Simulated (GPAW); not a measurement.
Here is a GPAW 26.7.0 calculation.

Contents of run.py:

```python
import json
import numpy as np
import subprocess
from ase import Atoms
from ase.dft.bandgap import bandgap
from ase.io import write
from gpaw import GPAW, PW
from gpaw.wannier.wannier90 import Wannier90

atoms = Atoms(['Cu', 'Cu', 'O', 'O'],
              cell=[[2.34185, -1.7113, 0.0],
                    [2.34185, 1.7113, 0.0],
                    [-0.8500274268, 0.0, 5.0578693947]],
              scaled_positions=[[0.5, 0.0, 0.5],
                                [0.0, 0.5, 0.0],
                                [0.4184, 0.5816, 0.75],
                                [0.5816, 0.4184, 0.25]],
              pbc=True)

calc = GPAW(mode=PW(800),
            xc={'name': 'vdW-DF', 'backend': 'libvdwxc'},
            kpts={'size': (10, 10, 5), 'gamma': True},
            occupations={'name': 'fermi-dirac', 'width': 0.05},
            nbands=33,
            convergence={'density': 1e-05, 'energy': 1e-05},
            maxiter=150,
            txt='gpaw.txt')
atoms.calc = calc
energy = atoms.get_potential_energy()
forces = atoms.get_forces()
calc.write('gs.gpw')
write('result.traj', atoms)
print(f'Energy: {energy:.6f} eV')
print('Forces (eV/A):')
print(forces.round(4))
print('Fermi level:', round(calc.get_fermi_level(), 4), 'eV')
print(f'Gap: {bandgap(calc)[0]:.4f} eV, direct: {bandgap(calc, direct=True)[0]:.4f} eV')

nwann = sum(2 * l + 1 for setup in calc.setups for n, l in zip(setup.n_j, setup.l_j) if n > 0)
nbands = nwann + 8
full = calc.fixed_density(kpts={'size': (4, 4, 4), 'gamma': True}, symmetry='off', nbands=nbands + 6,
                          convergence={'bands': nbands, 'eigenstates': 1e-7}, txt='full.txt')
frozen = min(3.0, full.eigenvalues()[0, :, nwann].min() - full.get_fermi_level() - 0.01)  # at most nwann bands inside
w90 = Wannier90(full, seed='w90', bands=range(nbands), spin=0)
w90.write_input(num_iter=500, dis_num_iter=500, dis_froz_max=frozen, search_shells=40)
subprocess.run(['wannier90.x', '-pp', 'w90'], check=True)
w90.write_projections()
w90.write_eigenvalues()
w90.write_overlaps()
subprocess.run(['wannier90.x', 'w90'], check=True)

words = open('w90_hr.dat').read().split('\n', 1)[1].split()
nr = int(words[1])
degeneracy = np.array(words[2:2 + nr], float)
hr = np.array(words[2 + nr:], float).reshape((nr, nwann, nwann, 7))
R, H = hr[:, 0, 0, :3], (hr[..., 5] + 1j * hr[..., 6]) / degeneracy[:, None, None]
path = atoms.cell.bandpath('GYFLI,I1ZF1,YX1,XGN,MG', npoints=40, eps=1e-4)
interp = np.array([np.linalg.eigvalsh(np.einsum('r,rji->ij', np.exp(2j * np.pi * R @ k), H)) for k in path.kpts])
exact = calc.fixed_density(kpts=path, symmetry='off', nbands=nwann + 6, convergence={'bands': nwann, 'eigenstates': 1e-7},
                           txt='bands.txt').band_structure().energies[0, :, :nwann]
print(f'Frozen window up to {frozen:.3f} eV over the Fermi level')
window = exact < calc.get_fermi_level() + frozen
miss = abs(interp - exact)[window]
print(f'{nwann} functions; bands in the frozen window, Wannier less DFT: mean {miss.mean():.4f} eV, largest {miss.max():.4f} eV')
json.dump({'interp': interp.tolist(), 'exact': exact.tolist(), 'kpts': path.kpts.tolist(), 'miss': [miss.mean(), miss.max()],
           'onsite': H[abs(R).sum(1).argmin()].diagonal().real.tolist()}, open('wannier.json', 'w'))
```

Potentials or basis: GPAW PAW data sets (gpaw-data 1.2.1), pw.

The run is started by

```sh
$ OMP_NUM_THREADS=1 python run.py
```

Question: Estimate the total Wannier spread.

Answer: 14.84 Å² over 26 functions.

Question: What does it give for the band gap on the k mesh?

Answer: None (metal or under the smearing width).

Question: Estimate the largest force.

Answer: 0.030 eV/Å.

Wannier centres (Å) and spreads (Å²):
```
function      x       y       z  spread
       1  0.763  -0.233   2.434   0.890
       2  0.729  -1.478   2.624   0.890
       3  0.676  -0.775   3.140   0.911
       4  1.324  -0.914   2.635   0.883
       5  0.746  -0.856   2.529   0.191
       6  0.746  -0.856   2.529   0.198
       7  0.815  -0.936   1.918   0.912
       8  0.746  -0.856   2.529   0.178
       9  0.168  -0.797   2.423   0.883
      10  1.174   0.230  -0.064   0.889
      11  1.168   1.482   0.065   0.889
      12  1.213   0.896  -0.622   0.913
      13  1.748   0.907   0.085   0.883
      14  1.171   0.856   0.000   0.192
      15  1.171   0.856   0.000   0.197
      16  1.129   0.815   0.622   0.913
      17  1.171   0.856   0.000   0.178
      18  0.594   0.804  -0.085   0.883
      19  1.520   0.085   3.900   0.365
      20  1.557   0.465   3.600   0.378
      21  1.820   0.444   4.017   0.378
      22  1.919   0.147   3.656   0.361
      23  1.945  -0.087   1.374   0.365
      24  1.982  -0.464   1.071   0.378
      25  2.248  -0.445   1.487   0.378
      26  2.342  -0.144   1.126   0.361
```

Caveat: the PAW data sets were made with another functional, which shifts forces and pressure a little; the run has no spin polarisation; semilocal functionals often make such compounds metallic where correlation or magnetic order opens a gap, which also shifts bond lengths.

Cost: the GPAW run behind this (4 atoms in its input) took 7.3 min on one thread of Arm Neoverse V2. The host was shared, so the time is rough.
